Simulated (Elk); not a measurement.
# Band table of a virtual crystal with nuclear charges 11.00, 79.60, 79.60

```
cell (Å)
  5.0290 0.0000 0.0000
  -2.5145 4.3552 0.0000
  0.0000 0.0000 3.2304
atom  nuclear charge  fractional position
  1  11.00  0.0000 0.0000 0.0000
  2  79.60  0.3333 0.6667 0.5000
  3  79.60  0.6667 0.3333 0.5000
```

The cell is entry 2310236 of the Crystallography Open Database, unrelaxed.

All numbers are PBE results (scalar-relativistic) from Elk 11.2.3 (with local patches), with a Γ-centred 7×7×10 k mesh, Fermi–Dirac smearing of 0.054 eV, R·Kmax = 7.5, lmax = 8, sphere radii Na 2.04, Z=79.60 2.60 bohr, no spin polarisation. Methods: all-electron APW+lo with Dirac cores.

This run: nuclear charge of Hg moved to 79.6.

Fractional nuclear charges stand for the mean of neighbouring elements (virtual-crystal approximation).

Spin–orbit coupling is left out of the bands (the Dirac cores keep it), which matters for the heavy atoms. Elk's basis wasn't converged run by run.

Path points, in fractions of the reciprocal vectors: Γ (0.000, 0.000, 0.000), M (0.500, 0.000, 0.000), K (0.333, 0.333, 0.000), A (0.000, 0.000, 0.500), L (0.500, 0.000, 0.500), H (0.333, 0.333, 0.500). Levels in eV from the Fermi level; bands 8 to 28, counted from the lowest band of the run. The gap is zero.

```
# k(1/Å) point b8 b9 b10 b11 b12 b13 b14 b15 b16 b17 b18 b19 b20 b21 b22 b23 b24 b25 b26 b27 b28
0.000 Γ -24.28 -24.28 -24.28 -7.44 -6.35 -5.74 -5.73 -5.73 -5.47 -5.47 -5.24 -5.24 -4.59 -4.59 1.16 2.09 2.09 4.49 4.58 4.58 8.26
0.144 - -24.28 -24.28 -24.28 -7.36 -6.33 -5.84 -5.84 -5.75 -5.35 -5.32 -5.25 -5.23 -4.60 -4.58 0.28 1.78 2.64 4.04 4.98 5.68 8.37
0.289 - -24.28 -24.28 -24.28 -7.14 -6.31 -6.03 -5.99 -5.79 -5.27 -5.21 -5.17 -5.07 -4.63 -4.56 -0.94 1.19 2.57 4.80 5.87 7.14 8.68
0.433 - -24.28 -24.28 -24.28 -6.83 -6.29 -6.16 -6.10 -5.85 -5.29 -5.17 -4.94 -4.83 -4.68 -4.53 -2.12 0.62 2.27 6.11 6.93 8.78 9.17
0.577 - -24.29 -24.28 -24.28 -6.53 -6.34 -6.17 -6.16 -5.92 -5.31 -5.13 -4.73 -4.64 -4.59 -4.51 -3.15 0.23 2.07 7.56 7.98 9.75 9.96
0.721 M -24.28 -24.28 -24.28 -6.43 -6.33 -6.19 -6.14 -5.96 -5.31 -5.12 -4.74 -4.57 -4.51 -4.16 -3.84 0.08 2.00 8.55 8.79 9.33 10.10
0.860 - -24.28 -24.28 -24.27 -6.46 -6.30 -6.18 -6.14 -5.97 -5.33 -5.09 -4.77 -4.52 -4.49 -4.07 -3.87 -0.58 2.85 7.66 8.40 10.21 10.33
0.999 - -24.28 -24.28 -24.27 -6.52 -6.23 -6.15 -6.12 -6.01 -5.34 -5.02 -4.85 -4.47 -4.36 -3.94 -3.90 -1.48 4.32 6.61 7.64 10.56 11.68
1.138 K -24.28 -24.28 -24.27 -6.54 -6.17 -6.17 -6.07 -6.07 -5.35 -4.93 -4.93 -4.46 -4.17 -3.95 -3.95 -1.87 5.68 5.68 7.09 11.12 11.12
1.277 - -24.28 -24.28 -24.28 -6.52 -6.28 -6.13 -6.13 -5.99 -5.35 -5.02 -4.85 -4.47 -4.34 -4.31 -3.47 -1.55 4.90 5.58 8.04 10.42 11.45
1.415 - -24.28 -24.28 -24.28 -6.56 -6.38 -6.18 -6.10 -5.91 -5.32 -5.10 -4.76 -4.74 -4.54 -4.50 -2.76 -0.84 4.26 4.93 9.02 9.61 9.72
1.554 - -24.28 -24.28 -24.28 -6.87 -6.30 -6.18 -6.05 -5.84 -5.30 -5.16 -5.01 -4.80 -4.69 -4.53 -1.86 0.03 3.73 4.37 7.81 8.23 9.11
1.693 - -24.28 -24.28 -24.28 -7.16 -6.31 -6.03 -5.96 -5.78 -5.27 -5.21 -5.20 -5.08 -4.63 -4.56 -0.81 0.96 3.27 3.99 6.19 6.90 8.65
1.832 - -24.28 -24.28 -24.28 -7.37 -6.34 -5.84 -5.83 -5.75 -5.36 -5.32 -5.25 -5.23 -4.60 -4.58 0.33 1.76 2.70 3.97 5.01 5.61 8.36
1.971 Γ -24.28 -24.28 -24.28 -7.44 -6.35 -5.74 -5.73 -5.73 -5.47 -5.47 -5.24 -5.24 -4.59 -4.59 1.16 2.09 2.09 4.49 4.58 4.58 8.26
2.133 - -24.29 -24.28 -24.28 -7.35 -6.27 -5.72 -5.72 -5.64 -5.46 -5.46 -5.29 -5.29 -4.62 -4.62 1.22 2.24 2.24 4.58 4.68 4.68 7.11
2.295 - -24.30 -24.28 -24.28 -7.12 -6.01 -5.73 -5.73 -5.43 -5.43 -5.43 -5.43 -5.35 -4.71 -4.71 1.40 2.67 2.67 4.82 4.96 4.96 5.19
2.457 - -24.32 -24.28 -24.28 -6.87 -5.78 -5.78 -5.55 -5.55 -5.47 -5.40 -5.40 -4.93 -4.84 -4.84 1.75 3.19 3.31 3.31 5.28 5.41 5.41
2.619 - -24.34 -24.27 -24.27 -6.68 -5.89 -5.89 -5.59 -5.59 -5.35 -5.35 -4.97 -4.97 -4.62 -4.48 1.33 2.33 4.05 4.05 5.84 6.01 6.01
2.781 - -24.35 -24.27 -24.27 -6.56 -6.00 -6.00 -5.59 -5.59 -5.31 -5.31 -5.07 -5.07 -4.14 -3.52 -0.37 3.21 4.72 4.72 6.27 6.42 6.72
2.943 A -24.36 -24.27 -24.27 -6.53 -6.04 -6.04 -5.59 -5.59 -5.29 -5.29 -5.11 -5.11 -4.01 -2.57 -1.52 4.16 4.93 5.02 5.02 6.72 7.26
3.088 - -24.36 -24.27 -24.27 -6.49 -6.06 -6.04 -5.70 -5.70 -5.17 -5.16 -5.15 -5.09 -4.02 -2.54 -1.39 3.16 4.60 4.65 5.50 6.58 7.79
3.232 - -24.36 -24.27 -24.27 -6.39 -6.09 -6.03 -5.85 -5.85 -5.24 -5.05 -4.96 -4.93 -4.04 -2.45 -1.03 1.80 3.87 3.99 5.24 7.05 7.55
3.376 - -24.36 -24.27 -24.27 -6.29 -6.14 -6.02 -5.97 -5.96 -5.32 -5.00 -4.74 -4.71 -4.07 -2.27 -0.51 0.56 3.18 3.22 4.94 6.46 7.96
3.520 - -24.36 -24.28 -24.27 -6.26 -6.17 -6.05 -6.02 -5.98 -5.38 -4.97 -4.55 -4.53 -4.13 -1.96 -0.48 0.07 2.40 2.78 4.77 6.09 7.89
3.665 L -24.36 -24.27 -24.27 -6.26 -6.18 -6.07 -6.02 -5.97 -5.39 -4.96 -4.49 -4.43 -4.16 -1.62 -1.08 0.41 2.00 2.63 4.71 5.97 7.86
3.803 - -24.36 -24.27 -24.27 -6.29 -6.23 -6.04 -5.97 -5.95 -5.45 -4.94 -4.48 -4.42 -4.15 -1.58 -1.05 0.50 1.93 1.99 5.58 5.68 8.34
3.942 - -24.36 -24.27 -24.27 -6.34 -6.28 -5.99 -5.97 -5.82 -5.56 -4.90 -4.45 -4.40 -4.13 -1.47 -1.03 0.79 1.14 1.68 5.28 7.17 9.30
4.081 H -24.36 -24.27 -24.27 -6.36 -6.30 -5.97 -5.97 -5.69 -5.69 -4.89 -4.40 -4.40 -4.12 -1.21 -1.21 0.79 1.24 1.24 5.13 8.78 8.78
4.220 - -24.36 -24.27 -24.27 -6.34 -6.28 -5.99 -5.97 -5.81 -5.57 -4.90 -4.47 -4.40 -4.12 -1.63 -0.76 0.65 1.07 1.83 5.27 7.89 8.41
4.359 - -24.36 -24.28 -24.27 -6.30 -6.23 -6.02 -5.95 -5.91 -5.45 -4.94 -4.61 -4.51 -4.10 -2.03 -0.08 0.03 1.73 2.53 5.67 7.16 7.66
4.497 - -24.36 -24.27 -24.27 -6.31 -6.16 -6.00 -5.98 -5.90 -5.34 -5.00 -4.80 -4.70 -4.07 -2.30 -0.57 0.84 2.60 3.29 6.26 6.59 7.03
4.636 - -24.36 -24.27 -24.27 -6.40 -6.10 -6.02 -5.87 -5.81 -5.23 -5.05 -4.99 -4.93 -4.04 -2.46 -1.06 1.96 3.60 4.05 6.13 6.58 7.00
4.775 - -24.36 -24.27 -24.27 -6.49 -6.06 -6.04 -5.70 -5.68 -5.18 -5.16 -5.15 -5.10 -4.02 -2.54 -1.40 3.21 4.57 4.67 5.63 6.43 7.80
4.914 A -24.36 -24.27 -24.27 -6.53 -6.04 -6.04 -5.59 -5.59 -5.29 -5.29 -5.11 -5.11 -4.01 -2.57 -1.52 4.16 4.93 5.02 5.02 6.72 7.26
```

Cost: the Elk run behind this (3 atoms in its input) took 44 s (wall time) on one thread of Arm Neoverse V2. Launch command: `OMP_NUM_THREADS=1 elk`. The host was shared with other jobs, which can slow a run.
